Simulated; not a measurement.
CaNi2 under changes of volume

One of the cells (15.073 Å³/atom); the others are scaled copies at fixed shape and fractional positions:

```
Ni Ca
1.0
     0.00000    3.56266    3.56266
     3.56266    0.00000    3.56266
     3.56266    3.56266    0.00000
Ni Ca
4 2
Direct
  0.12500 0.12500 0.62500
  0.12500 0.62500 0.12500
  0.62500 0.12500 0.12500
  0.12500 0.12500 0.12500
  0.75000 0.75000 0.75000
  0.50000 0.50000 0.50000
```

The cell is a database's computed one.

```yaml
Program: an electronic-structure code
Functional: PBE
Potentials_or_basis: PseudoDojo stringent (PBE files)
Cutoff: 1415 eV
Density_cutoff: 5660 eV
k_mesh: 7 × 7 × 7
Occupations: fermi-dirac, width 0.05 eV
Spin: collinear spin, ferromagnetic start
Starting_moments: "[1.0, 1.0, 1.0, 1.0, 0.0, 0.0] μB"
```

| volume (Å³/atom) | energy over the lowest point (meV/atom) | pressure (GPa) |
| --- | --- | --- |
| 14.169 | 39.49 | 10.3 |
| 14.470 | ? | ? |
| 14.772 | 11.03 | 5.1 |
| 15.073 | 3.57 | 2.9 |
| 15.375 | 0.03 | 1.0 |
| 15.676 | 0.00 | -0.8 |
| 15.978 | 3.15 | -2.4 |

Q: What does the run at 14.470 Å³/atom give?

A: Energy over the lowest point 22.84 meV/atom; pressure 7.6 GPa.

Worked out: A Birch-Murnaghan fit of order 3 (a polynomial in V^(-2/3)) to the other rows has its minimum at 15.53 Å³/atom with B0 = V·E''(V) = 91 GPa and B' = 4.4. It gives 22.86 meV/atom at 14.470 Å³/atom, against the run's 22.84, and -dE/dV = 7.5 GPa, against 7.6.

Energies are extrapolated to zero smearing.

Caveats: the starting moments weren't kept.

Run times: 7 timed runs behind this (PBE single point; inputs of 6 atoms) took 36 to 51 s of wall time each (median 44 s), on 2 threads of AMD EPYC 7R43 (Zen 3). Launch command: `dft run input.yaml --threads 2 --pin off --max-ram 5120MiB --backend cpu --events-out ev --progress --plain --runs-dir out`. The hosts were shared, and the program was a development build.
